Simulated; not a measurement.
Input file:

```yaml
crystal:
  lattice:
    - [4.5843850301, 0.0, 0.0]
    - [-2.292192515, 8.5029725591, 0.0]
    - [0.0, 0.0, 28.4582360387]
  atoms:
    - { symbol: Te, position: [0.389825583, 0.779651166, 0.2635440928] }
    - { symbol: Cd, position: [0.8770613638, 0.7541227277, 0.3201590391] }
    - { symbol: Cd, position: [0.1452290924, 0.2904581849, 0.3407204223] }
    - { symbol: Te, position: [0.7306642261, 0.4613284521, 0.366351009] }
    - { symbol: Te, position: [0.9988319547, 0.9976639093, 0.3869123922] }
    - { symbol: Cd, position: [0.4860677355, 0.972135471, 0.4435273385] }
    - { symbol: Cd, position: [0.7542354641, 0.5084709282, 0.4640887217] }
    - { symbol: Te, position: [0.3396705977, 0.6793411954, 0.4897193084] }
    - { symbol: Te, position: [0.6078383263, 0.2156766526, 0.5102806916] }
    - { symbol: Cd, position: [0.0950741071, 0.1901482143, 0.5668956379] }
    - { symbol: Cd, position: [0.3632418357, 0.7264836715, 0.5874570211] }
    - { symbol: Te, position: [0.9486769694, 0.8973539387, 0.6130876078] }
    - { symbol: Te, position: [0.216844698, 0.4336893959, 0.633648991] }
    - { symbol: Cd, position: [0.7040804788, 0.4081609576, 0.6902639373] }
    - { symbol: Cd, position: [0.9722482074, 0.9444964148, 0.7108253205] }
    - { symbol: Te, position: [0.557683341, 0.115366682, 0.7364559072] }
basis:
  ecutwfc: 420
kpoints:
  mp_grid: { grid: [6, 3, 1] }
hamiltonian:
  xc: pbesol
scf:
  occupations: { method: gaussian, width: 0.05 }
output:
  forces: true
  eigenvalues: true
  write_density: true
  write_potential: true
  elf: true
  volumetric_format: npy
relax:
  adjacent_minimum: "off"
  f_tol: 0.02
  max_steps: 60
efield:
  axis: 3
  dipole_correction: true
  ramp_width: 0.04
```

Run as
```bash
dft run input.yaml --threads 2 --pin off --max-ram 5120MiB --backend cpu --events-out ev --progress --plain --runs-dir out
```

Computed with DFT PBEsol, scalar-relativistic, plane waves, PAW.

Part of what the program printed, abridged:

```
Warning: crystal.symmetry: narrowed to the stabiliser of the k-point mesh — unitary ops 2 → 1; excluded 1 operation that carries a point of the 6×3×1 mesh (shift [0, 0, 0]) off the mesh (the run samples exactly the mesh kpoints.mp_grid names, as under crystal.symmetry.detect: false, and its converged state has the mesh's symmetry, not the crystal's; ε∞, the Born charges and the force constants of a linear response (`dielectric:` by the response, `phonons.method: dfpt`) are averaged over those of the crystal's operations that the state keeps within a tolerance, where `mesh_tensors`, `unaveraged_element` or `gamma_mean_max_change_ev_ang2` stands beside them; a row that `dielectric.field_direct ...
Pseudopotentials: kind: paw
Pseudopotential: Te, paw, valence charge 16, recommended cutoff 420 eV (normal)
Pseudopotential: Cd, paw, valence charge 20, recommended cutoff 420 eV (normal)
Functional definition: PBEsol
Crystal: 16 atoms, lattice volume = 1109.328 Å³
Basis set: ecut = 420 eV, 21729 PW (Γ), exchange–correlation on 64×120×384 points (8 copies of the dense FFT grid, shifted against one another)
Bands: 173, of which v1, the nominal top of the filled ones, is band 144 counted from 1 (143 counted from 0)
Symmetry: 1 space group operations
k-points: 10 of 18 (time reversal used)
Initial density: superposition of atomic densities (neutral atoms: chi_scale 0, normalization atom), corrected by the library's trained network
Initial wavefunctions: pseudopotential atomic-orbital guess
Functional: x = pbesol(κ = 0.804, μ = 0.12345679), c = pbesol(β = 0.046)
SCF iter   1: F=—  HF=-120687.025605 eV  |F-HF|=—  |Δ(HF+E_count)|=         —  Δρ=3.85e-3  dr2=2.09e0  ethr=1.77e-3  p=0.163 e·Å  D=2.66e-2 V/Å  ΔV_dip=-0.76 eV  dr2_dipole=1.45e0  V_vac-E_F(+/−)=4.71/5.47 eV  ⟨swp⟩=8.4  Hψ=7528  notcnv=0  defer=174
efield: sawtooth ramp at fractional position 0.9800 (placed from the atoms, in the widest stretch of the axis that holds none; the zero of the levels goes with the place), width 0.0400; the density the first Hamiltonian is built on has a dipole p = 0.163 e·Å; the dipole correction subtracts the counter field D = 2.66e-2 V/Å, which shifts the + side's vacuum level by -0.76 eV against the − side's; the planar-averaged density in the ramp window peaks in size at 4.3e-6 e/Å³
SCF iter   2: F=—  HF=-120686.969677 eV  |F-HF|=—  |Δ(HF+E_count)|=   5.59e-2  Δρ=5.57e-3  dr2=6.09e0  ethr=7.26e-4  p=0.343 e·Å  D=5.59e-2 V/Å  ΔV_dip=-1.59 eV  dr2_dipole=4.80e0  V_vac-E_F(+/−)=4.11/5.70 eV  ⟨swp⟩=2.8  Hψ=2071  notcnv=0  defer=224  recentre
SCF iter   3: F=—  HF=-120686.917653 eV  |F-HF|=—  |Δ(HF+E_count)|=   5.20e-2  Δρ=2.29e-3  dr2=1.19e0  ethr=7.26e-4  p=0.237 e·Å  D=3.86e-2 V/Å  ΔV_dip=-1.10 eV  dr2_dipole=8.96e-1  V_vac-E_F(+/−)=4.46/5.56 eV  ⟨swp⟩=2.0  Hψ=1619  notcnv=0  defer=224
SCF iter   4: F=—  HF=-120686.882531 eV  |F-HF|=—  |Δ(HF+E_count)|=   3.51e-2  Δρ=1.39e-3  dr2=4.29e-1  ethr=4.14e-4  p=0.273 e·Å  D=4.45e-2 V/Å  ΔV_dip=-1.27 eV  dr2_dipole=3.56e-1  V_vac-E_F(+/−)=4.36/5.63 eV  ⟨swp⟩=1.3  Hψ=1996  notcnv=0  defer=218
SCF iter   5: F=—  HF=-120686.873089 eV  |F-HF|=—  |Δ(HF+E_count)|=   9.44e-3  Δρ=6.03e-4  dr2=6.72e-2  ethr=1.49e-4  p=0.291 e·Å  D=4.74e-2 V/Å  ΔV_dip=-1.35 eV  dr2_dipole=5.54e-2  V_vac-E_F(+/−)=4.30/5.64 eV  ⟨swp⟩=1.0  Hψ=1512  notcnv=0  defer=218
SCF iter   6: F=—  HF=-120686.871801 eV  |F-HF|=—  |Δ(HF+E_count)|=   1.29e-3  Δρ=2.43e-4  dr2=1.02e-2  ethr=2.34e-5  p=0.298 e·Å  D=4.87e-2 V/Å  ΔV_dip=-1.39 eV  dr2_dipole=8.07e-3  V_vac-E_F(+/−)=4.27/5.65 eV  ⟨swp⟩=1.0  Hψ=1512  notcnv=0  defer=218
SCF iter   7: F=—  HF=-120686.871518 eV  |F-HF|=—  |Δ(HF+E_count)|=   2.83e-4  Δρ=7.41e-5  dr2=1.40e-4  ethr=3.55e-6  p=0.302 e·Å  D=4.93e-2 V/Å  ΔV_dip=-1.40 eV  dr2_dipole=1.32e-5  V_vac-E_F(+/−)=4.25/5.66 eV  ⟨swp⟩=2.0  Hψ=1529  notcnv=0  defer=218
SCF iter   8: F=—  HF=-120686.871763 eV  |F-HF|=—  |Δ(HF+E_count)|=   2.45e-4  Δρ=5.36e-5  dr2=6.11e-4  ethr=4.87e-8  p=0.302 e·Å  D=4.92e-2 V/Å  ΔV_dip=-1.40 eV  dr2_dipole=4.93e-4  V_vac-E_F(+/−)=4.26/5.66 eV  ⟨swp⟩=2.0  Hψ=2262  notcnv=0  defer=218
SCF iter   9: F=—  HF=-120686.871754 eV  |F-HF|=—  |Δ(HF+E_count)|=   8.61e-6  Δρ=1.68e-5  dr2=2.07e-5  ethr=4.87e-8  p=0.302 e·Å  D=4.93e-2 V/Å  ΔV_dip=-1.40 eV  dr2_dipole=1.39e-5  V_vac-E_F(+/−)=4.25/5.66 eV  ⟨swp⟩=2.0  Hψ=1544  notcnv=0  defer=218
SCF iter  10: F=-120686.871753 eV  HF=-120686.871755 eV  |F-HF|=1.77e-6  |Δ(HF+E_count)|=   8.76e-7  Δρ=6.54e-6  dr2=2.06e-6  ethr=3.47e-9  p=0.303 e·Å  D=4.94e-2 V/Å  ΔV_dip=-1.40 eV  dr2_dipole=8.34e-7  V_vac-E_F(+/−)=4.25/5.66 eV  ⟨swp⟩=25.0  Hψ=16726  notcnv=0
SCF 1 converged in 10 iterations: F = -120686.871753 eV  dr2 = 2.06e-6
relax step   1: F+E_penalty+E_count = -120686.87175337 eV  Δ(F+E_penalty+E_count) = +0.000e0 eV  max|allowed force component| = 8.166e-1 eV/Å  Δτ_max = 0.0000 Å  (10 SCF iters, dr2 threshold 1.00e-5 eV, accepted)
Initial density: handed on by an earlier stage of this run
Initial wavefunctions: those handed on with the density
SCF iter   1: F=—  HF=-120687.474348 eV  |F-HF|=—  |Δ(HF+E_count)|=         —  Δρ=2.70e-3  dr2=9.64e-1  ethr=3.38e-4  p=0.303 e·Å  D=4.94e-2 V/Å  ΔV_dip=-1.40 eV  dr2_dipole=7.48e-1  V_vac-E_F(+/−)=4.24/5.64 eV  ⟨swp⟩=1.1  Hψ=5703  notcnv=0  defer=220
efield: sawtooth ramp at fractional position 0.9800 (handed on by an earlier solve), width 0.0400; the density the first Hamiltonian is built on has a dipole p = 0.303 e·Å; the dipole correction subtracts the counter field D = 4.94e-2 V/Å, which shifts the + side's vacuum level by -1.40 eV against the − side's; the planar-averaged density in the ramp window peaks in size at 2.7e-6 e/Å³
SCF iter   2: F=—  HF=-120687.481641 eV  |F-HF|=—  |Δ(HF+E_count)|=   7.29e-3  Δρ=3.14e-3  dr2=2.50e0  ethr=3.35e-4  p=0.446 e·Å  D=7.27e-2 V/Å  ΔV_dip=-2.07 eV  dr2_dipole=1.98e0  V_vac-E_F(+/−)=3.66/5.73 eV  ⟨swp⟩=4.0  Hψ=2498  notcnv=0  defer=219  recentre
SCF iter   3: F=—  HF=-120687.420401 eV  |F-HF|=—  |Δ(HF+E_count)|=   6.12e-2  Δρ=1.65e-3  dr2=5.64e-1  ethr=3.35e-4  p=0.349 e·Å  D=5.69e-2 V/Å  ΔV_dip=-1.62 eV  dr2_dipole=4.54e-1  V_vac-E_F(+/−)=4.03/5.65 eV  ⟨swp⟩=3.0  Hψ=2233  notcnv=0  defer=223
SCF iter   4: F=—  HF=-120687.399212 eV  |F-HF|=—  |Δ(HF+E_count)|=   2.12e-2  Δρ=7.05e-4  dr2=6.88e-2  ethr=1.96e-4  p=0.387 e·Å  D=6.32e-2 V/Å  ΔV_dip=-1.80 eV  dr2_dipole=4.50e-2  V_vac-E_F(+/−)=3.87/5.67 eV  ⟨swp⟩=1.7  Hψ=1573  notcnv=0  defer=224
SCF iter   5: F=—  HF=-120687.393865 eV  |F-HF|=—  |Δ(HF+E_count)|=   5.35e-3  Δρ=2.07e-4  dr2=5.21e-3  ethr=2.39e-5  p=0.395 e·Å  D=6.44e-2 V/Å  ΔV_dip=-1.83 eV  dr2_dipole=4.01e-3  V_vac-E_F(+/−)=3.85/5.68 eV  ⟨swp⟩=2.0  Hψ=1741  notcnv=0  defer=224
SCF iter   6: F=—  HF=-120687.394077 eV  |F-HF|=—  |Δ(HF+E_count)|=   2.12e-4  Δρ=1.51e-4  dr2=7.08e-3  ethr=1.81e-6  p=0.399 e·Å  D=6.51e-2 V/Å  ΔV_dip=-1.85 eV  dr2_dipole=5.50e-3  V_vac-E_F(+/−)=3.83/5.68 eV  ⟨swp⟩=1.0  Hψ=1756  notcnv=0  defer=224
   ...
SCF iter   5: F=—  HF=-120687.995088 eV  |F-HF|=—  |Δ(HF+E_count)|=   5.76e-5  Δρ=2.46e-5  dr2=2.08e-5  ethr=6.29e-8  p=0.515 e·Å  D=8.41e-2 V/Å  ΔV_dip=-2.39 eV  dr2_dipole=3.20e-7  V_vac-E_F(+/−)=3.32/5.71 eV  ⟨swp⟩=2.0  Hψ=2406  notcnv=0  defer=219
SCF iter   6: F=—  HF=-120687.995326 eV  |F-HF|=—  |Δ(HF+E_count)|=   2.37e-4  Δρ=1.27e-5  dr2=6.29e-6  ethr=7.21e-9  p=0.515 e·Å  D=8.41e-2 V/Å  ΔV_dip=-2.39 eV  dr2_dipole=5.54e-8  V_vac-E_F(+/−)=3.32/5.71 eV  ⟨swp⟩=2.2  Hψ=2483  notcnv=0  defer=219
SCF iter   7: F=—  HF=-120687.995326 eV  |F-HF|=—  |Δ(HF+E_count)|=   9.17e-8  Δρ=4.36e-6  dr2=4.27e-7  ethr=2.18e-9  p=0.515 e·Å  D=8.40e-2 V/Å  ΔV_dip=-2.39 eV  dr2_dipole=2.32e-9  V_vac-E_F(+/−)=3.32/5.71 eV  ⟨swp⟩=2.0  Hψ=2352  notcnv=0  defer=219
SCF iter   8: F=—  HF=-120687.995326 eV  |F-HF|=—  |Δ(HF+E_count)|=   2.90e-7  Δρ=2.35e-6  dr2=1.07e-7  ethr=3.47e-11  p=0.515 e·Å  D=8.40e-2 V/Å  ΔV_dip=-2.39 eV  dr2_dipole=6.30e-9  V_vac-E_F(+/−)=3.32/5.71 eV  ⟨swp⟩=18.3  Hψ=12966  notcnv=0
SCF iter   9: F=-120687.995326 eV  HF=-120687.995326 eV  |F-HF|=3.13e-8  |Δ(HF+E_count)|=   1.90e-7  Δρ=9.63e-7  dr2=2.07e-8  ethr=3.47e-11  p=0.515 e·Å  D=8.40e-2 V/Å  ΔV_dip=-2.39 eV  dr2_dipole=5.88e-10  V_vac-E_F(+/−)=3.32/5.71 eV  ⟨swp⟩=11.4  Hψ=10598  notcnv=0
SCF 11 converged in 9 iterations: F = -120687.995326 eV  dr2 = 2.07e-8
relax step  11: F+E_penalty+E_count = -120687.99532606 eV  Δ(F+E_penalty+E_count) = -6.689e-4 eV  max|allowed force component| = 3.812e-2 eV/Å  Δτ_max = 0.0995 Å  (9 SCF iters, accepted)
SCF iter   1: F=—  HF=-120687.995383 eV  |F-HF|=—  |Δ(HF+E_count)|=         —  Δρ=1.63e-4  dr2=3.64e-4  ethr=1.78e-6  p=0.515 e·Å  D=8.40e-2 V/Å  ΔV_dip=-2.39 eV  dr2_dipole=2.20e-5  V_vac-E_F(+/−)=3.32/5.71 eV  ⟨swp⟩=3.0  Hψ=3106  notcnv=0  defer=219
efield: sawtooth ramp at fractional position 0.9800 (handed on by an earlier solve), width 0.0400; the density the first Hamiltonian is built on has a dipole p = 0.515 e·Å; the dipole correction subtracts the counter field D = 8.40e-2 V/Å, which shifts the + side's vacuum level by -2.39 eV against the − side's; the planar-averaged density in the ramp window peaks in size at 3.7e-6 e/Å³
SCF iter   2: F=—  HF=-120687.995635 eV  |F-HF|=—  |Δ(HF+E_count)|=   2.52e-4  Δρ=1.03e-4  dr2=3.46e-4  ethr=1.26e-7  p=0.515 e·Å  D=8.40e-2 V/Å  ΔV_dip=-2.39 eV  dr2_dipole=1.11e-6  V_vac-E_F(+/−)=3.32/5.71 eV  ⟨swp⟩=2.0  Hψ=2695  notcnv=0  defer=219
SCF iter   3: F=—  HF=-120687.995557 eV  |F-HF|=—  |Δ(HF+E_count)|=   7.84e-5  Δρ=3.87e-5  dr2=8.08e-5  ethr=1.20e-7  p=0.515 e·Å  D=8.41e-2 V/Å  ΔV_dip=-2.39 eV  dr2_dipole=8.19e-6  V_vac-E_F(+/−)=3.32/5.71 eV  ⟨swp⟩=2.5  Hψ=2376  notcnv=0  defer=219
SCF iter   4: F=—  HF=-120687.995545 eV  |F-HF|=—  |Δ(HF+E_count)|=   1.19e-5  Δρ=1.42e-5  dr2=5.25e-6  ethr=2.80e-8  p=0.515 e·Å  D=8.41e-2 V/Å  ΔV_dip=-2.39 eV  dr2_dipole=9.78e-7  V_vac-E_F(+/−)=3.32/5.71 eV  ⟨swp⟩=2.0  Hψ=2381  notcnv=0  defer=219
SCF iter   5: F=—  HF=-120687.995545 eV  |F-HF|=—  |Δ(HF+E_count)|=   5.11e-7  Δρ=5.23e-6  dr2=1.54e-6  ethr=1.82e-9  p=0.515 e·Å  D=8.41e-2 V/Å  ΔV_dip=-2.39 eV  dr2_dipole=4.12e-7  V_vac-E_F(+/−)=3.32/5.71 eV  ⟨swp⟩=2.0  Hψ=2383  notcnv=0  defer=219
SCF iter   6: F=-120687.995544 eV  HF=-120687.995545 eV  |F-HF|=3.05e-7  |Δ(HF+E_count)|=   8.12e-8  Δρ=2.72e-6  dr2=3.54e-7  ethr=2.80e-10  p=0.515 e·Å  D=8.41e-2 V/Å  ΔV_dip=-2.39 eV  dr2_dipole=1.08e-7  V_vac-E_F(+/−)=3.32/5.71 eV  ⟨swp⟩=18.0  Hψ=13035  notcnv=0
SCF 12 converged in 6 iterations: F = -120687.995544 eV  dr2 = 3.54e-7
relax step  12: F+E_penalty+E_count = -120687.99554438 eV  Δ(F+E_penalty+E_count) = -2.183e-4 eV  max|allowed force component| = 1.883e-2 eV/Å  Δτ_max = 0.0127 Å  (6 SCF iters, dr2 threshold 8.05e-7 eV, accepted)
SCF iter   1: F=—  HF=-120687.995571 eV  |F-HF|=—  |Δ(HF+E_count)|=         —  Δρ=2.72e-6  dr2=3.47e-7  ethr=1.20e-10  p=0.515 e·Å  D=8.41e-2 V/Å  ΔV_dip=-2.39 eV  dr2_dipole=1.04e-7  V_vac-E_F(+/−)=3.32/5.71 eV  ⟨swp⟩=1.0  Hψ=4060  notcnv=0
efield: sawtooth ramp at fractional position 0.9800 (handed on by an earlier solve), width 0.0400; the density the first Hamiltonian is built on has a dipole p = 0.515 e·Å; the dipole correction subtracts the counter field D = 8.41e-2 V/Å, which shifts the + side's vacuum level by -2.39 eV against the − side's; the planar-averaged density in the ramp window peaks in size at 3.7e-6 e/Å³
SCF iter   2: F=—  HF=-120687.995545 eV  |F-HF|=—  |Δ(HF+E_count)|=   2.60e-5  Δρ=2.66e-6  dr2=2.98e-7  ethr=1.20e-10  p=0.515 e·Å  D=8.41e-2 V/Å  ΔV_dip=-2.39 eV  dr2_dipole=1.25e-9  V_vac-E_F(+/−)=3.32/5.71 eV  ⟨swp⟩=2.0  Hψ=2713  notcnv=0
SCF iter   3: F=-120687.995545 eV  HF=-120687.995545 eV  |F-HF|=8.49e-8  |Δ(HF+E_count)|=   5.76e-8  Δρ=1.21e-6  dr2=9.07e-8  ethr=3.47e-11  p=0.515 e·Å  D=8.41e-2 V/Å  ΔV_dip=-2.39 eV  dr2_dipole=2.29e-8  V_vac-E_F(+/−)=3.32/5.71 eV  ⟨swp⟩=9.7  Hψ=11269  notcnv=0
SCF 13 converged in 3 iterations: F = -120687.995545 eV  dr2 = 9.07e-8
relax step  13: F+E_penalty+E_count = -120687.99554466 eV  Δ(F+E_penalty+E_count) = -2.802e-7 eV  max|allowed force component| = 1.880e-2 eV/Å  Δτ_max = 0.0000 Å  (3 SCF iters, accepted)
WARN: The output density's exchange-correlation potential varies sharply where the density is thin. Do not read a vacuum level from v_tot or v_xc, or from such a field of the output density. On a cell that repeats whose density bears no net charge and no dipole along the vacuum's axis use v_es (v_loc + v_h of the components); under efield.dipole_correction with no amplitude use v_es + v_field, which holds any external_charges[].barrier, or the levels of the report's work_function block, which leave it out; under a non-zero efield.amplitude the vacuum is tilted and has no level; on a cell that repeats and bears such a dipole with no correction it is tilted too, and efield.dipole_correction wi ...
SCF converged after 3 iterations
Free energy (F): -120687.995545 eV
Harris-Foulkes:  -120687.995545 eV  (|F-HF|=8.49e-8)
Internal energy: -120687.988470 eV  (E = F + TS)
E sigma→0 (E₀):  -120687.992007 eV
Entropy (-TS):   -0.007075 eV (-0.442 meV/atom)
Fermi energy:    1.899669 eV
Dipole field:    D = 0.084139 V/Å  (p = 0.515819 e·Å, saw-weighted, corrected)
Work function:   Φ+ = 3.3186 eV   Φ− = 5.7130 eV
Levels:          The Fermi level and band energies are counted from a zero that moves with the ramp; work functions are not
--- Per-component energies (eV) ---
  E_band       = -8239.933018
  E_kinetic    = 5484.308231
  E_local      = -278243.095450  (includes V_loc(G=0)·N_el)
  E_nonlocal   = -2171.262103
  E_hartree    = 138326.742321
  E_xc         = -2386.141044
  E_vxc        = -2595.549278  (∫ρ·V_xc dr)
  E_paw        = -68789.812451  (= ΣΔE_a)
  E_vpaw       = -7362.095301  (= ΣTr[D̂ρ^β])
  E_aug_tail   = -0.001346  (compensation charges beyond the density's cutoff)
  E_efield     = 0.021700  (sawtooth field / dipole correction)
  E_vefield    = -5.775486  (∫n·V_field dr)
  E_ewald      = 87085.517474
  E_core_change = 5.734199  (= ΣΔE_core)
  E_smearing   = -0.007075  (= −TS)
--- Forces (eV/Å), atoms counted from 1 ---
  atom   1  Te     0.00009752     0.00273072     0.01532587
  atom   2  Cd    -0.00008415    -0.00122514    -0.01880464
  atom   3  Cd     0.00005199     0.00022731    -0.00925418
  atom   4  Te    -0.00005194    -0.00929133     0.00881579
  atom   5  Te    -0.00000126     0.00737610     0.00304377
  atom   6  Cd    -0.00001425    -0.00759673    -0.00188292
  atom   7  Cd    -0.00001769    -0.00596336    -0.00151919
  atom   8  Te    -0.00000355     0.00418065     0.01188336
  atom   9  Te     0.00005282     0.00846209    -0.00319519
  atom  10  Cd    -0.00004457    -0.00601181     0.00056471
  atom  11  Cd     0.00003861     0.00030337    -0.00639626
  atom  12  Te    -0.00004670     0.00573467    -0.00218309
  atom  13  Te     0.00011803    -0.00313511     0.00352250
  atom  14  Cd    -0.00008180     0.00153483     0.00062179
  atom  15  Cd     0.00003946    -0.00024255     0.00271042
  atom  16  Te    -0.00005293     0.00294127    -0.00327583
--- Band table (eV; the first three rows and the last of 10) ---
  k-point 0: bands = ["-102.0677", "-102.0124", "-101.6882", "-101.5641", "-101.1640", "-101.0807", "-101.0339", "-100.0266", "-63.2085", "-63.1656", "-63.1383", "-63.1309", "-63.0819", "-63.0662", "-62.7907", "-62.7870", "-62.7648", "-62.6623", "-62.6593", "-62.6477", "-62.2643", "-62.2602", "-62.2439", "-62.1840", "-62.1836", "-62.1733", "-62.1624", "-62.1030", "-62.0919", "-61.1386", "-61.1355", "-61.0771", "-35.9266", "-35.9247", "-35.8851", "-35.8736", "-35.8702", "-35.8121", "-35.8062", "-35.8034", "-35.7967", "-35.7840", "-35.7593", "-35.7559", "-35.7535", "-35.7461", "-35.7314", "-35.3779", "-35.3748", "-35.3486", "-35.3448", "-35.3376", "-35.3013", "-35.2855", "-35.2837", "-35.2526" ...
  k-point 1: bands = ["-102.0677", "-102.0124", "-101.6882", "-101.5641", "-101.1640", "-101.0807", "-101.0339", "-100.0266", "-63.2085", "-63.1656", "-63.1383", "-63.1309", "-63.0819", "-63.0662", "-62.7907", "-62.7870", "-62.7648", "-62.6623", "-62.6593", "-62.6477", "-62.2643", "-62.2602", "-62.2439", "-62.1840", "-62.1836", "-62.1733", "-62.1624", "-62.1030", "-62.0919", "-61.1386", "-61.1355", "-61.0771", "-35.9266", "-35.9247", "-35.8851", "-35.8736", "-35.8702", "-35.8121", "-35.8062", "-35.8034", "-35.7967", "-35.7840", "-35.7593", "-35.7559", "-35.7535", "-35.7461", "-35.7314", "-35.3779", "-35.3748", "-35.3486", "-35.3448", "-35.3376", "-35.3013", "-35.2855", "-35.2837", "-35.2526" ...
  k-point 2: bands = ["-102.0677", "-102.0124", "-101.6882", "-101.5641", "-101.1640", "-101.0807", "-101.0339", "-100.0266", "-63.2085", "-63.1656", "-63.1383", "-63.1309", "-63.0819", "-63.0662", "-62.7907", "-62.7870", "-62.7648", "-62.6623", "-62.6593", "-62.6478", "-62.2644", "-62.2602", "-62.2439", "-62.1840", "-62.1836", "-62.1733", "-62.1624", "-62.1030", "-62.0919", "-61.1386", "-61.1355", "-61.0772", "-35.9266", "-35.9246", "-35.8851", "-35.8735", "-35.8702", "-35.8120", "-35.8062", "-35.8034", "-35.7967", "-35.7840", "-35.7592", "-35.7560", "-35.7535", "-35.7461", "-35.7314", "-35.3779", "-35.3747", "-35.3486", "-35.3448", "-35.3376", "-35.3013", "-35.2855", "-35.2837", "-35.2525" ...
  k-point 9: bands = ["-102.0677", "-102.0124", "-101.6882", "-101.5641", "-101.1640", "-101.0807", "-101.0339", "-100.0266", "-63.2085", "-63.1656", "-63.1383", "-63.1309", "-63.0819", "-63.0662", "-62.7907", "-62.7871", "-62.7647", "-62.6623", "-62.6593", "-62.6478", "-62.2644", "-62.2602", "-62.2439", "-62.1840", "-62.1836", "-62.1733", "-62.1624", "-62.1030", "-62.0920", "-61.1386", "-61.1355", "-61.0772", "-35.9269", "-35.9243", "-35.8852", "-35.8734", "-35.8701", "-35.8117", "-35.8060", "-35.8035", "-35.7969", "-35.7840", "-35.7589", "-35.7562", "-35.7536", "-35.7461", "-35.7313", "-35.3782", "-35.3743", "-35.3487", "-35.3448", "-35.3375", "-35.3012", "-35.2856", "-35.2837", "-35.2522" ...
--- Relaxed structure (13 steps of the walk, 13 accepted, 0 SCFs on fresh bases) ---
  F+E_penalty+E_count = -120687.99554466 eV   max|allowed force component| = 1.880e-2 eV/Å
  atoms:
    - { symbol: Te, position: [0.37334373, 0.74680701, 0.25479754] }
    - { symbol: Cd, position: [0.89391387, 0.78793388, 0.30147837] }
    - { symbol: Cd, position: [0.15136856, 0.30342142, 0.36924398] }
    - { symbol: Te, position: [0.74169039, 0.48402027, 0.36454177] }
    - { symbol: Te, position: [0.99279678, 0.98539223, 0.38666687] }
    - { symbol: Cd, position: [0.48322117, 0.96622136, 0.44194807] }
    - { symbol: Cd, position: [0.75353385, 0.50750073, 0.46170089] }
    - { symbol: Te, position: [0.33738864, 0.67517565, 0.49175339] }
    - { symbol: Te, position: [0.60673835, 0.21308430, 0.51039276] }
    - { symbol: Cd, position: [0.09642734, 0.19243898, 0.56508830] }
    - { symbol: Cd, position: [0.36533501, 0.73077315, 0.58700651] }
    - { symbol: Te, position: [0.94918600, 0.89844310, 0.61526513] }
    - { symbol: Te, position: [0.21693834, 0.43342527, 0.63647541] }
    - { symbol: Cd, position: [0.66289768, 0.32532952, 0.68024319] }
    - { symbol: Cd, position: [1.00749759, 1.01478841, 0.70507831] }
    - { symbol: Te, position: [0.55499659, 0.10979261, 0.75225686] }
```

The relaxation met its thresholds.

It took 26 min on 2 threads of Intel(R) Xeon(R) Processor @ 2.70GHz, on a shared host, peak memory 2.9 GiB.